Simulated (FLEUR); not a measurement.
# MnPt3 under changes of volume

One of the cells (14.830 Å³/atom); the others are scaled copies at fixed shape and fractional positions:

```
Pt Mn
1.0
     3.90000    0.00000    0.00000
     0.00000    3.90000    0.00000
     0.00000    0.00000    3.90000
Pt Mn
3 1
Direct
  0.50000 0.50000 0.00000
  0.50000 0.00000 0.50000
  0.00000 0.50000 0.50000
  0.00000 0.00000 0.00000
```

| Property | Result |
| --- | --- |
| Program | FLEUR MaX-R8.1 (later development tree) |
| Functional | r2SCAN |
| Potentials or basis | all-electron |
| Basis | FLAPW |
| Kmax | 4.19 1/bohr |
| k mesh | 7 × 7 × 7 |
| Occupations | fermi-dirac, width 0.05 eV |
| Spin | collinear spin, ferromagnetic start |
| Starting moments | [0.0, 0.0, 0.0, 4.0] μB |

```tsv
volume (Å³/atom)	energy over the lowest point (meV/atom)	moment (μB per cell)
13.940	52.95	4.38
14.237	24.60	4.39
14.830	0.00	4.41
15.423	?	?
15.720	27.66	4.50
```

Task: What does the run at 15.423 Å³/atom give?

Result: Energy over the lowest point 11.40 meV/atom; moment 4.46 μB per cell.

Worked out: A Birch-Murnaghan fit of order 2 (a polynomial in V^(-2/3)) to the other rows has its minimum at 14.93 Å³/atom with B0 = V·E''(V) = 234 GPa. It gives 10.86 meV/atom at 15.423 Å³/atom, against the run's 11.40. A parabola through the other rows of the moment, of slope 0.109 μB per Å³/atom there, gives 4.46 μB, against the run's 4.46.

Energies are extrapolated to zero smearing.

Caveats: the meta-GGA is that of a development version, with a GGA for the radial functions and cores and without core tails.

Run times: 5 timed runs behind this (r2SCAN equation of state; inputs of 4 atoms) needed 3.6 to 4.6 min of wall time each (median 4 min), on one thread of Intel Xeon Platinum 8375C (Ice Lake). Launch command: `inpgen -f crystal.txt -profile fastHighL; fleur_MPI`. The hosts were shared with other jobs, which can slow a run.
